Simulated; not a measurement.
# Calculated gradients around a point defect for ZnSe with arsenic replacing Se

Defect: arsenic replacing Se, cell charge -1, 54 atoms; a supercell of ZnSe (zinc blende type, F-43m) built from a structure deposited in the COD, with the ions relaxed around the defect (PBE).

Space group F-43m (No. 216); a = 17.0028 Å.

| site | Wyckoff | site symmetry | x | y | z |
| --- | --- | --- | --- | --- | --- |
| Zn1 | 16e | .3m | 0.4199 | 0.0801 | 0.4199 |
| Zn3 | 24g | 2.mm | 0.7500 | 0.0825 | 0.7500 |
| Zn5 | 48h | ..m | 0.7489 | 0.9164 | 0.5836 |
| Zn14 | 4d | -43m | 0.7500 | 0.7500 | 0.7500 |
| Zn18 | 16e | .3m | 0.0835 | 0.5835 | 0.9165 |
| As | 4a | -43m | 0.5000 | 0.0000 | 0.5000 |
| Se29 | 48h | ..m | 0.6669 | 0.0006 | 0.6669 |
| Se32 | 16e | .3m | 0.8334 | 0.8334 | 0.6666 |
| Se36 | 16e | .3m | 0.1668 | 0.6668 | 0.8332 |
| Se42 | 24f | 2.mm | 0.0000 | 0.6669 | 0.0000 |

One atom of each set is listed; the run and its k-mesh use a cell of 54 atoms with edges of 12.02, 12.02, 12.02 Å.

All values are calculated (DFT, PBE, plane waves and PAW (field gradients read without the response of the frozen cores, which leaves them typically 4 to 6 % off), scalar-relativistic, 420 eV cutoff, Γ-centred 3×3×3 k-points, Fermi–Dirac smearing 0.01 eV, cell charge -1), not measured.

C_Q = eQV_zz/h, which is 24.18 MHz for Q = 1 b and V_zz = 10²¹ V/m²; η = (V_xx − V_yy)/V_zz.

Moments used: Q(75As) = 311.0 mb; Q(67Zn) = 122.0 mb. A dash for C_Q marks nuclei without such a moment.

(1) What gradients do the nuclei at and around the defect feel?

Answers

(1) The run is not spin-polarised.

```
site  atoms alike  distance (Å)  V_zz (10²¹ V/m²)     η  C_Q (MHz)
  As            1          0.00              0.00     –          0
 Zn1            4          2.36             -5.00  0.00      -14.7
Se29           12          4.01             -2.83  0.08          –
 Zn5           12          4.69             -0.53  0.89      -1.56
Se42            6          5.66             -0.42  0.76          –
 Zn3            6          6.17              0.75  0.66       2.20
Se36            4          6.94              0.55  0.00          –
Zn14            1          7.36              0.00     –          0
```

The nearest sites are listed, then the nearest (where missing) and the farthest of each element: 8 of 10 sites, with |V_zz| up to 0.36 on the others.

In the pure host every site is cubic and has no gradient, so all of these come from the defect and its images.

The impurity has 4 Zn at 2.36 Å.

The defect repeats with the cell of 54 atoms, so it feels its images. Zn3, Se36 and Zn14 lie about as near to a second image as to the first, so V_zz and η there (zeros too) aren't those beside a lone defect. The relaxation keeps the site symmetry -43m of the start, so the impurity can't leave its site; a start off the site could end lower. A uniform background compensates the cell's charge. Where η is near 1 the sign of V_zz means little.

The relaxation (4 steps) took 3.4 min of wall time (13 min of CPU time) and 5.6 GiB at its peak, on 4 threads of Intel Xeon 6975P-C (Granite Rapids) (x86_64; 16 cores open to the job, memory cap 8.0 GiB, no GPU), a shared host with a load of 0.5 a core.
